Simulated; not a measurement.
# ZnS (Wurtzite-2H) (P6_3mc): settings compared

Aim: see how the results for ZnS (Wurtzite-2H) move with the level of theory and the settings. Levels: r2SCAN, rPW86-PBE, PBE. Tasks: band structure, single point, equation of state.

Program: an electronic-structure code. These are calculated values, not measurements. Logs are shortened: lines on timing, memory, paths and dates and some standing lists are left out, and cuts for length are marked.

**What was measured.**

From a printed reference work, monograph, for a bulk crystal of ZnS at 4 K: band gap 3.911 eV (direct).

The runs below are set against these values where they give the same quantity.

## Step 1: The structure

Symmetry: P6_3mc, No. 186, hexagonal system. The conventional cell has a = 3.811 Å, b = 3.811 Å, c = 6.234 Å, α = 90.00°, β = 90.00°, γ = 120.00°. Zn (site symmetry 3m) has 4 S at 2.31 to 2.40 Å as nearest neighbours. Around S (site symmetry 3m) lie 4 Zn at 2.31 to 2.40 Å.

## Step 2: Band structure, r2SCAN

Input file input.yaml:

```yaml
crystal:
  lattice:
    - [3.811, 0.0, 0.0]
    - [-1.9055, 3.3004228138, 0.0]
    - [0.0, 0.0, 6.234]
  atoms:
    - { symbol: Zn, position: [0.6666666667, 0.3333333333, 0.5] }
    - { symbol: Zn, position: [0.3333333333, 0.6666666667, 0.0] }
    - { symbol: S, position: [0.6666666667, 0.3333333333, 0.885] }
    - { symbol: S, position: [0.3333333333, 0.6666666667, 0.385] }
hamiltonian:
  xc: r2scan
  pseudopotentials: { kind: paw }
kpoints:
  mp_grid: { grid: [8, 8, 5] }
  band_path:
    path:
      - [[0.0, 0.0, 0.0], [0.5, 0.0, 0.0], [0.3333333333, 0.3333333333, 0.0], [0.0, 0.0, 0.0], [0.0, 0.0, 0.5], [0.5, 0.0, 0.5], [0.3333333333, 0.3333333333, 0.5], [0.0, 0.0, 0.5]]
      - [[0.5, 0.0, 0.5], [0.5, 0.0, 0.0]]
      - [[0.3333333333, 0.3333333333, 0.0], [0.3333333333, 0.3333333333, 0.5]]
    npoints: 14
scf:
  occupations: { method: fermi_dirac, width: 0.05 }
  n_extra_bands: 10
output:
  forces: true
  stress: true
  eigenvalues: true
  fatbands: false
```

Potentials or basis: built-in PAW.

Run with:

```
> dft run input.yaml --threads 2 --pin off --max-ram 5120MiB --backend cpu --events-out ev --progress --plain --runs-dir out
```

Output:

```text
Warning: RAYON_NUM_THREADS=2 ignored (pool sized by the plan → 2); use --threads N
scf.n_extra_bands = 10 over 18 filled bands (N_el = 36.0): the run solves 28 bands
Engine: dft, x86_64-unknown-linux-gnu
Pseudopotentials: kind: paw
Pseudopotential: Zn, paw, valence charge 12, recommended cutoff 500 eV (meta_gga), Zn.paw
Pseudopotential: S, paw, valence charge 6, recommended cutoff 500 eV (meta_gga), S.paw
Functional definition: r2SCAN
  parameter k0 = 0.174
  parameter k1 = 0.065
  parameter a1 = 4.9479
  exchange = r2scan_x(k0 = k0, k1 = k1, a1 = a1)
  correlation = r2scan_c
Crystal: 4 atoms, lattice volume = 78.411 Å³
Basis set: ecut = 500 eV, 1973 PW (Γ), exchange–correlation on 120×120×192 points (64 copies of the dense FFT grid, shifted against one another)
Bands: 28, of which v1, the nominal top of the filled ones, is band 18 counted from 1 (17 counted from 0)
Symmetry: 12 space group operations
Space group: P63mc (ITA 186), of the structure as read, at distance tolerance 4.3e-5 Å
k-points: 30 of 320 (time reversal used)
Non-local potential: Zn, projectors of the file, l = 0: 2, l = 1: 2, l = 2: 3, l = 3: 1
Non-local potential: S, projectors of the file, l = 0: 2, l = 1: 2, l = 2: 2
PAW form: soft (Blöchl's): semilocal exchange-correlation on the pseudo side does not see the compensation charge
PAW frozen core: Zn, regenerated for the run's functional (the file was generated under x = pbe(κ = 0.804, μ = 0.2195149727645171), c = pbe(β = 0.06672455060314922))
PAW frozen core: S, regenerated for the run's functional (the file was generated under x = pbe(κ = 0.804, μ = 0.2195149727645171), c = pbe(β = 0.06672455060314922))
PAW one-centre angular grid: Zn, 590 points (default); XC on 261 of its mesh's 2673 points in the sphere
PAW one-centre angular grid: S, 302 points (default); XC on 160 Gauss nodes
Initial density: superposition of atomic densities (neutral atoms: chi_scale 0, normalization atom), corrected by the library's trained network
Initial wavefunctions: pseudopotential atomic-orbital guess
Functional: x = r2scan, c = r2scan; τ floored in thin density (d = 2e-4 eV/Å³)
SCF iter   1: F=—  HF=-8466.872332 eV  |F-HF|=—  |Δ(HF+E_count)|=         —  Δρ=1.55e-2  dr2=9.24e-2  dr2_τ=1.36e-2  ethr=1.77e-3  ⟨swp⟩=6.5  Hψ=4333  notcnv=0  defer=42
preconditioner: auto → Resta (q_TF=auto, 2.396 Å⁻¹)  ε∞=4.2  [insulator: Δε(μ)=2.791 eV  Ē_g=13.957 eV  σ=0.050 eV  W_gap=1.00  n_scr=22 (ndim 8)  ℏωp=25.2 eV  f_vac=0.039  D(μ)=0.00/eV (n_scr^D=0)  ε∞_Penn≈4.2]
SCF iter   2: F=—  HF=-8466.872882 eV  |F-HF|=—  |Δ(HF+E_count)|=   5.50e-4  Δρ=2.39e-3  dr2=2.87e-3  dr2_τ=5.10e-4  ethr=2.57e-4  ⟨swp⟩=2.4  Hψ=1802  notcnv=0  defer=92
SCF iter   3: F=—  HF=-8466.869404 eV  |F-HF|=—  |Δ(HF+E_count)|=   3.48e-3  Δρ=3.20e-3  dr2=3.69e-3  dr2_τ=2.62e-5  ethr=7.98e-6  ⟨swp⟩=2.0  Hψ=1436  notcnv=0  defer=92
SCF iter   4: F=—  HF=-8466.869187 eV  |F-HF|=—  |Δ(HF+E_count)|=   2.17e-4  Δρ=6.19e-4  dr2=1.59e-4  dr2_τ=5.32e-6  ethr=7.98e-6  ⟨swp⟩=2.0  Hψ=1073  notcnv=0  defer=92
SCF iter   5: F=—  HF=-8466.869218 eV  |F-HF|=—  |Δ(HF+E_count)|=   3.07e-5  Δρ=1.39e-4  dr2=1.22e-5  dr2_τ=3.77e-7  ethr=4.42e-7  ⟨swp⟩=2.0  Hψ=1288  notcnv=0  defer=92
SCF iter   6: F=—  HF=-8466.869222 eV  |F-HF|=—  |Δ(HF+E_count)|=   4.41e-6  Δρ=3.64e-5  dr2=5.58e-7  dr2_τ=5.31e-9  ethr=3.38e-8  ⟨swp⟩=2.0  Hψ=1288  notcnv=0  defer=92
SCF iter   7: F=-8466.869223 eV  HF=-8466.869223 eV  |F-HF|=8.11e-9  |Δ(HF+E_count)|=   3.11e-7  Δρ=4.30e-6  dr2=1.45e-8  dr2_τ=3.10e-10  ethr=2.78e-10  ⟨swp⟩=9.7  Hψ=4266  notcnv=0
SCF 1 converged in 7 iterations: F = -8466.869223 eV  dr2 = 1.45e-8
NSCF: frozen V_eff on 129 k-points
SCF converged after 7 iterations
Free energy (F): -8466.869223 eV
Harris-Foulkes:  -8466.869223 eV  (|F-HF|=8.11e-9)
Internal energy: -8466.869223 eV  (E = F + TS)
E sigma→0 (E₀):  -8466.869223 eV
Fermi energy:    7.030326 eV
--- Per-component energies (eV) ---
  E_band       = -2.978515
  E_kinetic    = 475.212344
  E_local      = -4092.742242  (includes V_loc(G=0)·N_el)
  E_nonlocal   = 1293.319670
  E_hartree    = 1717.612395
  E_xc         = -431.599754
  E_vxc        = -296.473475  (∫ρ·V_xc dr)
  E_paw        = -4919.923323  (= ΣΔE_a)
  E_vpaw       = -832.181112  (= ΣTr[D̂ρ^β])
  E_aug_tail   = -0.000123  (compensation charges beyond the density's cutoff)
  E_vtau       = 14.659647  (kinetic-family band-sum trace: ∫τ·v_τ [+ j·A + Jᵃ·Aᵃ] dr)
  E_ewald      = -2508.163419
  E_core_change = -0.584771  (= ΣΔE_core)
  E_smearing   = -0.000000  (= −TS)
  E_closure    = 0.000000  (closes the sum)
  Σ components = -8466.869223   (vs F -8466.869223, Δ=0.00e0)
--- Forces (eV/Å), atoms counted from 1 ---
  atom   1  Zn    -0.00000000     0.00000000     0.31689452
  atom   2  Zn    -0.00000000    -0.00000000     0.31689452
  atom   3  S     -0.00000000     0.00000000    -0.31691480
  atom   4  S     -0.00000000    -0.00000000    -0.31691480
  max |Σ_I F_I| component: 4.06e-5 eV/Å
--- Stress (GPa, compression-positive) ---
        0.750345       0.000000       0.000000
        0.000000       0.750345      -0.000000
        0.000000       0.000000      -1.149541
  P = ⅓ Tr σ = 0.1170 GPa (1.170 kbar)
--- Band table (eV; the first three rows and the last of 30) ---
  k-point 0: bands = ["-8.1427", "-7.1989", "-0.9392", "-0.9392", "-0.8694", "-0.8694", "-0.8638", "-0.4188", "-0.4188", "-0.3398", "-0.3398", "-0.1820", "0.3200", "4.7113", "4.7113", "5.5783", "5.5783", "5.5871", "8.4043", "9.0854", "12.3479", "12.3479", "12.6753", "13.7070", "13.7070", "15.4844", "16.1283", "16.1283"]
  k-point 1: bands = ["-8.0648", "-7.3042", "-0.9349", "-0.9349", "-0.8785", "-0.8785", "-0.8671", "-0.5207", "-0.4095", "-0.4095", "-0.3455", "-0.3455", "0.9911", "4.7884", "4.7884", "4.8468", "5.4891", "5.4891", "9.0296", "9.1976", "12.3986", "12.3986", "12.4050", "13.4671", "13.4671", "14.8650", "16.5125", "16.5125"]
  k-point 2: bands = ["-7.8506", "-7.5618", "-0.9212", "-0.9212", "-0.8997", "-0.8997", "-0.8558", "-0.7689", "-0.3869", "-0.3869", "-0.3624", "-0.3624", "2.1470", "3.5015", "4.9954", "4.9954", "5.2625", "5.2625", "9.4901", "9.6568", "12.4687", "12.6024", "12.6024", "12.9953", "12.9953", "13.5726", "17.5256", "17.5256"]
  k-point 29: bands = ["-6.9605", "-6.9162", "-0.7901", "-0.7328", "-0.7297", "-0.6712", "-0.5436", "-0.5402", "-0.4078", "-0.4043", "-0.1040", "-0.0586", "0.7116", "0.8439", "2.3434", "2.8349", "4.0686", "4.3035", "10.4839", "10.8212", "11.9976", "12.4862", "13.2340", "13.7290", "15.5865", "15.7640", "17.1299", "17.2499"]
```

Wall time 17 s (2 threads of AMD EPYC 7R43 (Zen 3), shared host); peak memory 0.6 GiB.

Results:

| Item | Value |
| --- | --- |
| Free energy | -8466.8692 eV |
| Pressure | 0.1 GPa |
| Largest force | 0.317 eV/Å |
| Band gap on the k mesh | 2.82 eV, direct |
| Band gap along the path | 2.82 eV, direct |

Forces in eV/Å, atoms in the order of the input:
```
Zn   0.000  0.000  0.317
Zn   0.000  0.000  0.317
S    0.000  0.000 -0.317
S    0.000  0.000 -0.317
```

Stress tensor (GPa, compression positive):
```
 0.75  0.00  0.00
 0.00  0.75  0.00
 0.00  0.00 -1.15
```

Levels at the corners of the path, in eV from the valence-band top:
| point | band 16 | band 17 | band 18 | band 19 | band 20 | band 21 |
| --- | --- | --- | --- | --- | --- | --- |
| Γ | -0.01 | -0.01 | 0.00 | 2.82 | 3.50 | 6.76 |
| M | -2.31 | -1.59 | -1.01 | 3.99 | 4.78 | 5.52 |
| K | -2.27 | -2.26 | -2.26 | 4.75 | 6.47 | 6.47 |
| Γ | -0.01 | -0.01 | 0.00 | 2.82 | 3.50 | 6.76 |
| A | -0.46 | -0.46 | -0.46 | 4.05 | 4.05 | 7.19 |
| L | -1.70 | -1.57 | -1.57 | 4.03 | 4.03 | 5.57 |
| H | -3.19 | -1.29 | -1.29 | 5.02 | 5.02 | 6.83 |
| A | -0.46 | -0.46 | -0.46 | 4.05 | 4.05 | 7.19 |
| L | -1.70 | -1.57 | -1.57 | 4.03 | 4.03 | 5.57 |
| M | -2.31 | -1.59 | -1.01 | 3.99 | 4.78 | 5.52 |
| K | -2.27 | -2.26 | -2.26 | 4.75 | 6.47 | 6.47 |
| H | -3.19 | -1.29 | -1.29 | 5.02 | 5.02 | 6.83 |

Caveat: the PAW data sets come from PBE, with cores solved anew for the run's functional, which leaves a small shift of forces and pressure.

## Step 3: Band structure, rPW86-PBE

input.yaml: that of step 2 with these lines changed.

```diff
@@ -11,3 +11,3 @@
 hamiltonian:
-  xc: r2scan
+  xc: { exchange: rpw86, correlation: pbe }
   pseudopotentials: { kind: paw }
@@ -28,2 +28,2 @@
   eigenvalues: true
-  fatbands: false
+  fatbands: true
```

Potentials or basis: built-in PAW.

Run with:

```
> dft run input.yaml --threads 2 --pin off --max-ram 5120MiB --backend cpu --events-out ev --progress --plain --runs-dir out
```

It took 13 s on 2 threads of AMD EPYC 7R43 (Zen 3), shared host; peak memory 0.45 GiB.

The run converged. Its results:

* Free energy: -8532.7530 eV
* Pressure: 5.0 GPa
* Largest force: 0.332 eV/Å
* Band gap on the k mesh: 2.15 eV, direct
* Band gap along the path: 2.15 eV, direct

Forces in eV/Å, atoms in the order of the input:
```
Zn   0.000  0.000  0.332
Zn   0.000  0.000  0.332
S    0.000  0.000 -0.332
S    0.000  0.000 -0.332
```

Stress tensor (GPa, compression positive):
```
5.62 0.00 0.00
0.00 5.62 0.00
0.00 0.00 3.69
```

Levels at the corners of the path, in eV from the valence-band top:
| point | band 16 | band 17 | band 18 | band 19 | band 20 | band 21 |
| --- | --- | --- | --- | --- | --- | --- |
| Γ | -0.01 | -0.01 | 0.00 | 2.15 | 2.94 | 6.29 |
| M | -2.23 | -1.54 | -0.98 | 3.60 | 4.21 | 5.19 |
| K | -2.19 | -2.19 | -2.19 | 4.49 | 5.84 | 5.84 |
| Γ | -0.01 | -0.01 | 0.00 | 2.15 | 2.94 | 6.29 |
| A | -0.45 | -0.45 | -0.45 | 3.44 | 3.44 | 6.73 |
| L | -1.65 | -1.52 | -1.52 | 3.58 | 3.58 | 5.16 |
| H | -3.09 | -1.25 | -1.25 | 4.52 | 4.52 | 6.47 |
| A | -0.45 | -0.45 | -0.45 | 3.44 | 3.44 | 6.73 |
| L | -1.65 | -1.52 | -1.52 | 3.58 | 3.58 | 5.16 |
| M | -2.23 | -1.54 | -0.98 | 3.60 | 4.21 | 5.19 |
| K | -2.19 | -2.19 | -2.19 | 4.49 | 5.84 | 5.84 |
| H | -3.09 | -1.25 | -1.25 | 4.52 | 4.52 | 6.47 |

Caveat: the PAW data sets come from PBE, with cores solved anew for the run's functional, which leaves a small shift of forces and pressure.

## Step 4: Single point, PBE, 18.43 Å³/atom (volume scaled by 0.94)

Input file input.yaml:

```yaml
crystal:
  lattice:
    - [3.7332026603, 0.0, 0.0]
    - [-1.8666013302, 3.2330483413, 0.0]
    - [0.0, 0.0, 6.1067398017]
  atoms:
    - { symbol: Zn, position: [0.6666666667, 0.3333333333, 0.5] }
    - { symbol: Zn, position: [0.3333333333, 0.6666666667, 0.0] }
    - { symbol: S, position: [0.6666666667, 0.3333333333, 0.885] }
    - { symbol: S, position: [0.3333333333, 0.6666666667, 0.385] }
hamiltonian:
  xc: pbe
  pseudopotentials: { kind: paw, level: accurate }
kpoints:
  mp_grid: { grid: [8, 8, 5] }
scf:
  occupations: { method: fermi_dirac, width: 0.05 }
output:
  forces: true
  stress: true
  eigenvalues: true
```

Potentials or basis: built-in PAW earlier set.

Run with:

```
> dft run input.yaml --threads 2 --pin off --max-ram 5120MiB --backend cpu --events-out ev --progress --plain --runs-dir out
```

Output:

```text
Warning: RAYON_NUM_THREADS=2 ignored (pool sized by the plan → 2); use --threads N
[... 1 set-up line as earlier in the session ...]
Pseudopotentials: kind: paw, level: accurate
Pseudopotential: Zn, paw, valence charge 20, recommended cutoff 800 eV (high), Zn.paw
Pseudopotential: S, paw, valence charge 6, recommended cutoff 580 eV (normal), S.paw#accurate
Functional definition: PBE
  parameter kappa = 0.804
  parameter beta = 0.06672455060314922
  exchange = pbe_x(kappa = kappa, mu = beta*pi^2/3)
[... 53 lines left out ...]
  atom   4  S      0.00000000     0.00000000    -0.39947463
  max |Σ_I F_I| component: 7.85e-5 eV/Å
--- Stress (GPa, compression-positive) ---
        8.946306       0.000000      -0.000000
        0.000000       8.946306      -0.000000
       -0.000000      -0.000000       5.900253
  P = ⅓ Tr σ = 7.9310 GPa (79.310 kbar)
--- Band table (eV; the first three rows and the last of 30) ---
  k-point 0: bands = ["-117.1616", "-117.1616", "-71.3296", "-71.3294", "-71.3274", "-71.3274", "-71.3274", "-71.3274", "-5.7662", "-4.7246", "1.2493", "1.2493", "1.3206", "1.3206", "1.3329", "1.8026", "1.8026", "1.8977", "1.8977", "2.0243", "2.3437", "6.9432", "6.9432", "7.8718", "7.8782", "7.8782", "10.4207", "10.9873", "14.1050", "14.1050", "14.4234"]
  k-point 1: bands = ["-117.1616", "-117.1616", "-71.3296", "-71.3294", "-71.3274", "-71.3274", "-71.3274", "-71.3274", "-5.6817", "-4.8430", "1.2533", "1.2533", "1.3109", "1.3109", "1.3237", "1.6262", "1.8140", "1.8140", "1.8910", "1.8910", "3.0953", "7.0255", "7.0255", "7.0823", "7.7810", "7.7810", "11.0767", "11.0997", "14.1580", "14.1580", "14.1689"]
  k-point 2: bands = ["-117.1616", "-117.1616", "-71.3295", "-71.3295", "-71.3274", "-71.3274", "-71.3274", "-71.3274", "-5.4481", "-5.1302", "1.2666", "1.2666", "1.2885", "1.2885", "1.3193", "1.3867", "1.8415", "1.8415", "1.8709", "1.8709", "4.2940", "5.6899", "7.2473", "7.2473", "7.5352", "7.5352", "11.4046", "11.6421", "14.3323", "14.3680", "14.3680"]
  k-point 29: bands = ["-117.1616", "-117.1616", "-71.3295", "-71.3295", "-71.3276", "-71.3276", "-71.3275", "-71.3275", "-4.4605", "-4.4107", "1.3794", "1.4332", "1.4566", "1.5315", "1.6514", "1.6570", "1.8140", "1.8157", "2.1541", "2.2135", "2.7808", "2.9303", "4.4152", "4.9354", "6.2458", "6.4989", "12.3564", "12.7107", "13.8769", "14.3969", "15.1256"]
```

Wall time 8.5 s (2 threads of AMD EPYC 7R43 (Zen 3), shared host); peak memory 0.53 GiB.

What came out:

```yaml
Free_energy: -16773.4827 eV
Pressure: 7.9 GPa
Largest_force: 0.399 eV/Å
Band_gap_on_the_k_mesh: 2.54 eV, direct
```

Caveat: odd divisions of the mesh miss points on the zone boundary, where band edges often lie, so the gap on the mesh can be too wide.

## Step 5: Single point, PBE, 18.82 Å³/atom (volume scaled by 0.96)

input.yaml: that of step 4 with these lines changed.

```diff
@@ -2,5 +2,5 @@
   lattice:
-    - [3.7332026603, 0.0, 0.0]
-    - [-1.8666013302, 3.2330483413, 0.0]
-    - [0.0, 0.0, 6.1067398017]
+    - [3.7594936861, 0.0, 0.0]
+    - [-1.8797468431, 3.2558170375, 0.0]
+    - [0.0, 0.0, 6.1497464286]
   atoms:
```

Run with:

```
> dft run input.yaml --threads 2 --pin off --max-ram 5120MiB --backend cpu --events-out ev --progress --plain --runs-dir out
```

Wall time 8.1 s (2 threads of AMD EPYC 7R43 (Zen 3), shared host); peak memory 0.54 GiB.

It converged, with:

| Item | Value |
| --- | --- |
| Free energy | -16773.5501 eV |
| Pressure | 5.9 GPa |
| Largest force | 0.371 eV/Å |
| Band gap on the k mesh | 2.45 eV, direct |

Caveat: odd divisions of the mesh miss points on the zone boundary, where band edges often lie, so the gap on the mesh can be too wide.

## Step 6: Single point, PBE, 19.21 Å³/atom (volume scaled by 0.98)

input.yaml: that of step 5 with these lines changed.

```diff
@@ -2,5 +2,5 @@
   lattice:
-    - [3.7594936861, 0.0, 0.0]
-    - [-1.8797468431, 3.2558170375, 0.0]
-    - [0.0, 0.0, 6.1497464286]
+    - [3.7854220481, 0.0, 0.0]
+    - [-1.8927110241, 3.2782716577, 0.0]
+    - [0.0, 0.0, 6.1921598132]
   atoms:
@@ -21 +21,5 @@
   eigenvalues: true
+  write_density: true
+  write_potential: true
+  elf: true
+  volumetric_format: npy
```

Potentials or basis: built-in PAW earlier set.

Run with:

```
> dft run input.yaml --threads 2 --pin off --max-ram 5120MiB --backend cpu --events-out ev --progress --plain --runs-dir out
```

It took 11 s on 2 threads of AMD EPYC 7R43 (Zen 3), shared host; peak memory 0.56 GiB.

Results (log left out):

```
Free energy            : -16773.5983 eV
Pressure               : 4.0 GPa
Largest force          : 0.344 eV/Å
Band gap on the k mesh : 2.35 eV, direct
```

Caveat: odd divisions of the mesh miss points on the zone boundary, where band edges often lie, so the gap on the mesh can be too wide.

## Step 7: Single point, PBE, 19.60 Å³/atom

input.yaml: that of step 6 with these lines changed.

```diff
@@ -2,5 +2,5 @@
   lattice:
-    - [3.7854220481, 0.0, 0.0]
-    - [-1.8927110241, 3.2782716577, 0.0]
-    - [0.0, 0.0, 6.1921598132]
+    - [3.811, 0.0, 0.0]
+    - [-1.9055, 3.3004228138, 0.0]
+    - [0.0, 0.0, 6.234]
   atoms:
@@ -21,5 +21 @@
   eigenvalues: true
-  write_density: true
-  write_potential: true
-  elf: true
-  volumetric_format: npy
```

Run with:

```
> dft run input.yaml --threads 2 --pin off --max-ram 5120MiB --backend cpu --events-out ev --progress --plain --runs-dir out
```

Wall time 9.7 s (2 threads of AMD EPYC 7R43 (Zen 3), shared host); peak memory 0.53 GiB.

Results (log left out):

```yaml
Free_energy: -16773.6292 eV
Pressure: 2.3 GPa
Largest_force: 0.319 eV/Å
Band_gap_on_the_k_mesh: 2.25 eV, direct
```

Caveat: odd divisions of the mesh miss points on the zone boundary, where band edges often lie, so the gap on the mesh can be too wide.

## Step 8: Single point, PBE, 19.99 Å³/atom (volume scaled by 1.02)

input.yaml: that of step 7 with these lines changed.

```diff
@@ -2,5 +2,5 @@
   lattice:
-    - [3.811, 0.0, 0.0]
-    - [-1.9055, 3.3004228138, 0.0]
-    - [0.0, 0.0, 6.234]
+    - [3.8362391461, 0.0, 0.0]
+    - [-1.9181195731, 3.3222805555, 0.0]
+    - [0.0, 0.0, 6.2752859714]
   atoms:
```

Run with:

```
> dft run input.yaml --threads 2 --pin off --max-ram 5120MiB --backend cpu --events-out ev --progress --plain --runs-dir out
```

Run time: 9.5 s. Hardware: 2 threads of AMD EPYC 7R43 (Zen 3), shared host; peak memory 0.55 GiB.

Results (log left out):

| Property | Result |
| --- | --- |
| Free energy | -16773.6447 eV |
| Pressure | 0.8 GPa |
| Largest force | 0.296 eV/Å |
| Band gap on the k mesh | 2.16 eV, direct |

Caveat: odd divisions of the mesh miss points on the zone boundary, where band edges often lie, so the gap on the mesh can be too wide.

## Step 9: Single point, PBE, 20.39 Å³/atom (volume scaled by 1.04)

input.yaml: that of step 8 with these lines changed.

```diff
@@ -2,5 +2,5 @@
   lattice:
-    - [3.8362391461, 0.0, 0.0]
-    - [-1.9181195731, 3.3222805555, 0.0]
-    - [0.0, 0.0, 6.2752859714]
+    - [3.861150488, 0.0, 0.0]
+    - [-1.930575244, 3.3438544104, 0.0]
+    - [0.0, 0.0, 6.3160357234]
   atoms:
```

Potentials or basis: built-in PAW earlier set.

Run with:

```
> dft run input.yaml --threads 2 --pin off --max-ram 5120MiB --backend cpu --events-out ev --progress --plain --runs-dir out
```

Run time: 10 s. Hardware: 2 threads of AMD EPYC 7R43 (Zen 3), shared host; peak memory 0.55 GiB.

It converged, with:

```yaml
Free_energy: -16773.6462 eV
Pressure: -0.5 GPa
Largest_force: 0.274 eV/Å
Band_gap_on_the_k_mesh: 2.07 eV, direct
```

Caveat: odd divisions of the mesh miss points on the zone boundary, where band edges often lie, so the gap on the mesh can be too wide.

(Continued in part 2 of 2.)
